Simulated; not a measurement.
Al2O3: opening a crack plane

Al2O3, R3m, a = 2.988 Å, c = 17.154 Å. This isn't the usual stable structure of the compound. The program: LDA, PAW, 420 eV, Γ-centred 9×9×2 mesh on 15 atoms, Gaussian smearing 0.05 eV; no spin polarisation. One cut on (00-1) per cell of 15 atoms is opened rigidly by x, between planes of O and Al+O that stand 1.91 Å apart; y is the energy per area (7.733 Å², 1 eV/Å² = 16.02 J/m²).

| x (Å) | y (J/m²) |
| --- | --- |
| 0.00 | 0.000 |
| 0.25 | ? |
| 0.50 | 1.316 |
| 0.75 | 2.277 |
| 1.00 | 3.190 |
| 1.50 | 4.688 |
| 2.00 | 5.644 |
| 3.00 | 6.481 |
| 4.50 | 6.851 |
| 6.00 | 6.983 |

Q: Fit the universal binding curve y = W[1 − (1 + x/l) e^(−x/l)] to the other rows, give the peak stress, and predict the missing value.

A: Least squares gives W = 6.91 J/m² and l = 0.641 Å. The stress dy/dx peaks at x = l with W/(e l) = 39.7 GPa, for rigid faces. At x = 0.25: x/l = 0.390, y = 0.407 J/m². The run gave 0.444 J/m², so the fit is 0.037 J/m² too low, within the rms miss on the fitted rows (0.040 J/m²).

Cost: 12 runs of about 5.6 core-minutes in all, on Arm Neoverse V1 (shared hosts).